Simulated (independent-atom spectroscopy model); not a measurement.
**Sr₂CoReO₆: photoelectron survey**

Material: Sr₂CoReO₆, density 6.969 g/cm³ (from a cell in the Crystallography Open Database). Simulated without chemical shifts from Dirac-Slater cross sections, dipole angular factors and TPP-2M paths; analyser transmission is flat. The TPP-2M gap parameter is set to 0, which shortens the paths if the solid is an insulator. At this photon energy non-dipole terms are ignored and TPP-2M is extrapolated. Listed are full shells bound by more than 14 eV, with kinetic energy above 150 eV and area above 1 % of the strongest (a doublet is listed only if both partners pass the cuts on binding and kinetic energy, and then whole if its stronger partner passes 1 %); Auger lines and the 2s levels of N, O and F are left out, and shallow levels are bands in real solids.

Conditions: photon energy 9251.7 eV, 90° between source and analyser.

| binding energy (eV) | assignment | relative intensity |
| --- | --- | --- |
| 20.1 | Sr 4p3/2 | 1.5 |
| 21.6 | Sr 4p1/2 | 0.83 |
| 34.6 | Re 5p3/2 | 4.3 |
| 38.9 | Sr 4s | 2.8 |
| 45.6 | Re 5p1/2 | 2.7 |
| 83.0 | Re 5s | 3.1 |
| 101.0 | Co 3s | 3.0 |
| 134.2 | Sr 3d5/2 | 1.1 |
| 136.0 | Sr 3d3/2 | 0.77 |
| 260.5 | Re 4d5/2 | 14.0 |
| 270.0 | Sr 3p3/2 | 12.3 |
| 273.9 | Re 4d3/2 | 11.0 |
| 280.3 | Sr 3p1/2 | 6.9 |
| 358.7 | Sr 3s | 18.9 |
| 446.8 | Re 4p3/2 | 27.6 |
| 518.7 | Re 4p1/2 | 16.1 |
| 532.0 | O 1s | 15.1 |
| 625.4 | Re 4s | 15.8 |
| 778.1 | Co 2p3/2 | 6.5 |
| 793.2 | Co 2p1/2 | 3.5 |
| 925.1 | Co 2s | 18.9 |
| 1883.0 | Re 3d5/2 | 60.5 |
| 1940.0 | Sr 2p3/2 | 71.1 |
| 1949.0 | Re 3d3/2 | 46.6 |
| 2007.0 | Sr 2p1/2 | 39.7 |
| 2216.0 | Sr 2s | 92.2 |
| 2367.0 | Re 3p3/2 | 100.0 |
| 2682.0 | Re 3p1/2 | 54.9 |
| 2932.0 | Re 3s | 46.2 |
| 7709.0 | Co 1s | 66.5 |
